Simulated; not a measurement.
The calculation used an electronic-structure code, DFT PBE, scalar-relativistic, plane waves, PAW. All cells share a 420 eV cutoff and Γ-centred k meshes spaced about 0.3 Å⁻¹ or finer (0.25 for metals, 2π included). No spin polarisation.

All energies are static (0 K, no zero-point motion).

Two relaxed structures of Li5Sn2:

A. Space group P6/mmm (No. 191), hexagonal, a = 5.538 Å, c = 5.084 Å. Li on a site of symmetry mmm is surrounded by 4 Li at 2.77 Å, 4 Sn at 3.00 Å and 4 Li at 3.07 Å; Li on a site of symmetry 6mm has 1 Li at 2.42 Å, 1 Li at 2.66 Å, 6 Li at 3.07 Å and 6 Sn at 3.42 Å; Sn has 6 Li at 3.00 Å, 3 Sn at 3.20 Å and 6 Li at 3.42 Å.

B. Space group R-3m (No. 166), trigonal, a = 4.717 Å, c = 19.779 Å. Li on a site of symmetry -3m is surrounded by 8 Li at 2.88 Å and 6 Sn at 3.28 Å; around Li on a site of symmetry 3m lie 5 Li at 2.78–2.88 Å, 3 Sn at 2.92 Å, 3 Sn at 3.31 Å and 3 Li at 3.34 Å; Li on a second site of symmetry 3m is surrounded by 4 Sn at 2.77–2.87 Å, 4 Li at 2.78–2.88 Å and 6 Li at 3.31–3.34 Å; Sn is surrounded by 7 Li at 2.77–2.92 Å, 1 Sn at 2.92 Å and 6 Li at 3.28–3.31 Å.

Problem. Which form is favoured at zero pressure, and by what margin per atom?

Solution. B is lower, by 188 meV/atom. A has space group P6/mmm (No. 191), 19.3 Å³/atom and no gap on its mesh; B has space group R-3m (No. 166), 18.2 Å³/atom and no gap. Counting all near atoms (those within 1.25 times the shortest distance at each site; a plus sign parts nearer from farther groups; a slash parts the counts of unlike sites), A has Li 1+1/12, Sn 15 and B has Li 8+6, Sn 8+6. The denser one is the lower, and pressure would at first widen the difference. Both come from trial cells of a structure search. B has the structure into which a cell as deposited in COD relaxes.

With atoms moved at random, B came back. A had no clear such test and can be a saddle point.

Wall-clock times, where recorded: PBE cell relaxation (4 runs, 7 atoms), 22 s to 2.9 min each on one thread; PBE phonon run, 11 min on 3 threads. They ran on Arm Neoverse V2. Launch command of the longest: `dft run input.yaml --threads 3 --pin off --max-ram 7680MiB --backend cpu --events-out ev --progress --plain --runs-dir out`. The times give a sense of scale, and aren't a controlled comparison. The hosts were shared, and the program was a development build.
